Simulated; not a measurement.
## NiI2: the effect of Hubbard term

NiI2:

```
CELL_PARAMETERS angstrom
1.94600 1.12352 6.54467
-1.94600 1.12352 6.54467
0.00000 -2.24705 6.54467
ATOMIC_POSITIONS crystal
I 0.75000 0.75000 0.75000
I 0.25000 0.25000 0.25000
Ni 0.00000 0.00000 0.00000
```

Alike in all runs:

- Program: an electronic-structure code
- Task: projected density of states
- Functional: PBEsol
- Potentials or basis: built-in PAW
- Cutoff: 420 eV (not typed: the program's choice for these potentials)
- k mesh: 8 × 8 × 8
- Occupations: fermi-dirac, width 0.05 eV
- Spin: collinear spin, ferromagnetic start
- Starting moments: [0.0, 0.0, 1.0] μB
- Hubbard projectors: ortho-atomic (the default)
- Double counting: fll (the default)

Question: One run gave: gap on the mesh 0.69 eV; pressure -1.6 GPa; largest force 0.76 eV/Å. Which Hubbard term did it use?
A. Ni d U = 5 eV
B. Ni d U = 2 eV
C. Ni d U = 8 eV
D. Ni d U = 4 eV
E. Ni d U = 3 eV

Answer: A.

| Hubbard term | gap on the mesh (eV) | pressure (GPa) | largest force (eV/Å) |
| --- | --- | --- | --- |
| none | none | -3.5 | 1.03 |
| Ni d U = 1 eV | 0.03 | -3.0 | 0.98 |
| Ni d U = 2 eV | 0.20 | -2.7 | 0.92 |
| Ni d U = 3 eV | 0.36 | -2.3 | 0.87 |
| Ni d U = 4 eV | 0.52 | -2.0 | 0.82 |
| Ni d U = 5 eV | 0.69 | -1.6 | 0.76 |
| Ni d U = 6 eV | 0.88 | -1.2 | 0.70 |
| Ni d U = 8 eV | 1.33 | -0.3 | 0.56 |

Caveats: the PAW data sets come from PBE, with cores solved anew for the run's functional, which leaves a small shift of forces and pressure; the density of states is complete only up to the lowest level of the last band computed; the magnetic or orbital state may not be the lowest (some runs); spin-orbit coupling is left out, which moves the levels of the heavy elements (some runs); semilocal functionals often make such compounds metallic where correlation or magnetic order opens a gap, which also shifts bond lengths (some runs); forces of over 1 eV/Å show positions far from the minimum, so gaps and moduli don't describe the material at rest (some runs).

A k mesh can miss the band edges.

A gap of «none» marks a metal or a gap under the smearing width.

Time and hardware: 8 timed runs behind this (inputs of 3 atoms) took 39 to 99 s of wall time each (median 47 s), on 2 threads of Arm Neoverse V1. Launch command: `dft run input.yaml --threads 2 --pin off --max-ram 5632MiB --backend cpu --events-out ev --progress --plain --runs-dir out`. The hosts were shared, and the program was a development build.
